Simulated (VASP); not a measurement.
# CaF2 (P4/mmm) in VASP: notebook, part 2 of 2

VASP 6.6.1. Earlier steps stand in the parts before.

## (3) Single point, PBE

File INCAR:

```
PREC     = Accurate       # precision mode
ENCUT    = 520            # plane-wave cutoff, eV
EDIFF    = 1E-6           # SCF threshold, eV
ISMEAR   = 0              # smearing method
SIGMA    = 0.1            # smearing width, eV
LREAL    = F              # projectors in reciprocal space
LASPH    = T              # aspherical terms in the spheres
NELM     = 100            # most SCF steps
ALGO     = Fast           # electronic algorithm
ISIF     = 2              # what is computed and relaxed
LWAVE    = F              # write WAVECAR
LCHARG   = F              # write CHGCAR
GGA      = PE             # functional
NBANDS   = 19             # bands
```

File KPOINTS:

```
regular mesh
0
Gamma
  4 4 6
```

File POSCAR:

```
CaF2
1.0
    3.7495730000      0.0000000000      0.0000000000
    0.0000000000      3.7495730000      0.0000000000
    0.0000000000      0.0000000000      3.0228940000
Ca F
1 2
Direct
    0.0000000000      0.0000000000      0.5000000000
    0.0000000000      0.5000000000      0.0000000000
    0.5000000000      0.0000000000      0.0000000000
```

Potentials or basis: VASP PAW PBE potentials, release 64 (Ca_sv, F).

Launch:

```bash
cat potpaw_PBE.64/Ca_sv/POTCAR potpaw_PBE.64/F/POTCAR > POTCAR
mpirun -np 1 vasp_std > vasp.out
```

OUTCAR:

```text
PREC = Accurate
   ENCUT = 520
   EDIFF = 1E-6
   ISMEAR = 0
   LREAL = F
   LASPH = T
   NELM = 100
   ISIF = 2
   GGA = PE

 ion  position               nearest neighbor table
   1  0.000  0.000  0.500-   2 2.41   3 2.41   2 2.41   3 2.41   2 2.41   2 2.41   3 2.41   3 2.41

   2  0.000  0.500  0.000-   1 2.41   1 2.41   1 2.41   1 2.41
   3  0.500  0.000  0.000-   1 2.41   1 2.41   1 2.41   1 2.41

  LATTYP: Found a simple tetragonal cell.
 ALAT       =     3.7495730000
 C/A-ratio  =     0.8061968656
[... 721 lines left out ...]

  FORCE on cell =-STRESS in cart. coord.  units (eV):
  Direction    XX          YY          ZZ          XY          YZ          ZX
  --------------------------------------------------------------------------------------
  -------------------------------------------------------------------------------------
  Total       -0.0146665     -0.0146665      0.0003992      0.0000000      0.0000000      0.0000000
  in kB       -0.5529043     -0.5529043      0.0150504      0.0000000      0.0000000      0.0000000
  external PRESSURE =      -0.3635861 kB  Pullay stress =       0.0000000 kB

 VOLUME and BASIS-vectors are now :
 -----------------------------------------------------------------------------
  energy-cutoff  :      520.00
  volume of cell :       42.50
      direct lattice vectors                 reciprocal lattice vectors
     3.749573000  0.000000000  0.000000000     0.266697035  0.000000000  0.000000000
     0.000000000  3.749573000  0.000000000     0.000000000  0.266697035  0.000000000
     0.000000000  0.000000000  3.022894000     0.000000000  0.000000000  0.330808821

 POSITION                                       TOTAL-FORCE (eV/Angst)
 -----------------------------------------------------------------------------------
      0.00000      0.00000      1.51145         0.000000      0.000000      0.000000
      0.00000      1.87479      0.00000         0.000000      0.000000      0.000000
      1.87479      0.00000      0.00000         0.000000      0.000000      0.000000
 -----------------------------------------------------------------------------------
    total drift:                                0.000000      0.000000     -0.000000

  FREE ENERGIE OF THE ION-ELECTRON SYSTEM (eV)
  ---------------------------------------------------
  free  energy   TOTEN  =       -16.6198573599 eV

  energy  without entropy=      -16.6198573599  energy(sigma->0) =      -16.61985736
```

Run time: 27 s. Hardware: 1 thread of Intel Xeon Platinum 8375C at 2.90GHz (Ice Lake), shared host; peak memory 0.15 GiB.

Results:

- Free energy: -16.6199 eV
- Pressure: 0.0 GPa
- Band gap on the k mesh: 5.14 eV, indirect (least direct gap 5.74 eV)

Levels at points of the mesh, in eV from the valence-band top:
| k point | band 9 | band 10 | band 11 | band 12 | band 13 | band 14 | band 15 | band 16 |
| --- | --- | --- | --- | --- | --- | --- | --- | --- |
| (0.00, 0.00, 0.00) | -1.45 | -1.07 | -0.59 | -0.59 | 5.14 | 6.47 | 7.59 | 8.27 |
| (0.50, 0.00, 0.00) | -1.61 | -1.55 | -1.39 | -1.25 | 6.29 | 7.82 | 8.27 | 9.09 |
| (0.50, 0.50, 0.00) | -1.59 | -1.59 | -1.11 | -0.08 | 7.13 | 7.71 | 9.86 | 10.04 |
| (0.00, 0.00, 0.50) | -2.97 | -2.51 | -0.54 | -0.54 | 8.55 | 8.79 | 9.40 | 9.72 |
| (0.50, 0.00, 0.50) | -2.19 | -1.79 | -1.34 | -1.08 | 8.03 | 8.09 | 9.17 | 9.51 |
| (0.50, 0.50, 0.50) | -2.12 | -2.12 | -0.82 | 0.00 | 6.43 | 7.78 | 7.78 | 9.04 |

## (4) Single point, PBEsol, collinear spin, typed start

File INCAR:

```
SYSTEM = CaF2
PREC = Accurate
ENCUT = 520
EDIFF = 1E-6
ISMEAR = 0
SIGMA = 0.1
LREAL = .FALSE.
LASPH = .TRUE.
NELM = 150
ALGO = Fast
ISIF = 2
LWAVE = .FALSE.
LCHARG = .FALSE.
ISPIN = 2
MAGMOM = 0 0 -0.1
LORBIT = 11
GGA = PS
NBANDS = 23
```

File KPOINTS:

```
Automatic mesh
0
G
  2 2 4
  0 0 0
```

POSCAR is that of step 3.

Launch:

```bash
cat potpaw_PBE.64/Ca_sv/POTCAR potpaw_PBE.64/F/POTCAR > POTCAR
mpirun -np 1 vasp_std > vasp.out
```

It took 32 s on 1 thread of Intel Xeon Platinum 8375C at 2.90GHz (Ice Lake), shared host; peak memory 0.17 GiB.

It converged, with:

```yaml
Free_energy: -17.1494 eV
Pressure: -3.6 GPa
Band_gap_on_the_k_mesh: 5.02 eV, indirect (least direct gap 5.62 eV)
Net_moment: 0.00 μB per cell
Valence_electrons_inside_the_program's_atomic_spheres: Ca 8.09; F 6.09
```

Levels at points of the mesh, in eV from the valence-band top:
Spin up:
```csv
k point,band 9,band 10,band 11,band 12,band 13,band 14,band 15,band 16
"(0.00, 0.00, 0.00)",-1.46,-1.08,-0.60,-0.60,5.02,6.29,7.53,8.24
"(0.50, 0.00, 0.00)",-1.63,-1.57,-1.41,-1.26,6.20,7.74,8.25,9.06
"(0.00, 0.50, 0.00)",-1.63,-1.57,-1.41,-1.26,6.20,7.74,8.25,9.06
"(0.50, 0.50, 0.00)",-1.61,-1.61,-1.13,-0.08,7.06,7.65,9.87,10.04
"(0.00, 0.00, 0.50)",-3.02,-2.55,-0.55,-0.55,8.49,8.79,9.39,9.71
"(0.50, 0.00, 0.50)",-2.22,-1.82,-1.36,-1.10,8.00,8.04,9.15,9.50
"(0.00, 0.50, 0.50)",-2.22,-1.82,-1.36,-1.10,8.00,8.04,9.15,9.50
"(0.50, 0.50, 0.50)",-2.14,-2.14,-0.83,0.00,6.34,7.72,7.72,9.03
```
Spin down:
```csv
k point,band 9,band 10,band 11,band 12,band 13,band 14,band 15,band 16
"(0.00, 0.00, 0.00)",-1.46,-1.08,-0.60,-0.60,5.02,6.29,7.53,8.24
"(0.50, 0.00, 0.00)",-1.63,-1.57,-1.41,-1.26,6.20,7.74,8.25,9.06
"(0.00, 0.50, 0.00)",-1.63,-1.57,-1.41,-1.26,6.20,7.74,8.25,9.06
"(0.50, 0.50, 0.00)",-1.61,-1.61,-1.13,-0.08,7.06,7.65,9.87,10.04
"(0.00, 0.00, 0.50)",-3.02,-2.55,-0.55,-0.55,8.49,8.79,9.39,9.71
"(0.50, 0.00, 0.50)",-2.22,-1.82,-1.36,-1.10,8.00,8.04,9.15,9.50
"(0.00, 0.50, 0.50)",-2.22,-1.82,-1.36,-1.10,8.00,8.04,9.15,9.50
"(0.50, 0.50, 0.50)",-2.14,-2.14,-0.83,0.00,6.34,7.72,7.72,9.03
```

Caveat: the k mesh is coarse (spacing up to 0.84 Å⁻¹), so the values aren't converged; the PAW data sets were made with another functional, which shifts forces and pressure a little. A k mesh can miss the band edges.
